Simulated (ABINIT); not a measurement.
Set up this calculation in ABINIT 10.8.3 (patched build), as the native input.

```yaml
Task: single point
Functional: PBE
Potentials_or_basis: JTH PAW PBE v2.0
Cutoff: 517 eV
k_mesh: 13 × 13 × 13
Occupations: fermi-dirac, width 0.05 eV
Spin: no spin polarisation
Fine-grid_cutoff: 1034.03 eV
Exchange_and_correlation_inside_the_PAW_spheres: full angular mesh (pawxcdev 0, this build's default; the released program takes 1)
```

TaC:

```
Ta C
1.0
     0.00000    2.22300    2.22300
     2.22300    0.00000    2.22300
     2.22300    2.22300    0.00000
Ta C
1 1
Direct
  0.00000 0.00000 0.00000
  0.50000 0.50000 0.50000
```

One way to write it, as run:

run.abi

```
pp_dirpath "./"
pseudos "Ta.GGA_PBE-JTH.xml, C.GGA_PBE-JTH.xml"

acell 3*1.0 Angstrom
rprim
     0.0000000000     2.2230000000     2.2230000000
     2.2230000000     0.0000000000     2.2230000000
     2.2230000000     2.2230000000     0.0000000000
ntypat 2
znucl 73 6
natom 2
typat 1 2
xred
     0.0000000000     0.0000000000     0.0000000000
     0.5000000000     0.5000000000     0.5000000000

ecut 19.0
pawecutdg 38.0

kptopt 1
ngkpt 13 13 13
nshiftk 1
shiftk 0.0 0.0 0.0

ixc 11

nband 13
occopt 3
tsmear 0.05 eV

nstep 100
tolvrs 1.0e-9

iomode 3
prtwf 0
prtden 0
prteig 0
prtebands 0
enunit 2
```

Potentials or basis: JTH PAW PBE v2.0.

Launch:

```sh
$ abinit run.abi > log 2>&1
```

It gave:

* Pressure: 6.7 GPa
* Band gap on the k mesh: none (metal or under the smearing width)
* Valence electrons inside the program's atomic spheres: Ta 10.71; C 2.50

Wall time 22 s on 1 thread of Arm Neoverse V2 (shared host), peak memory 0.11 GiB.
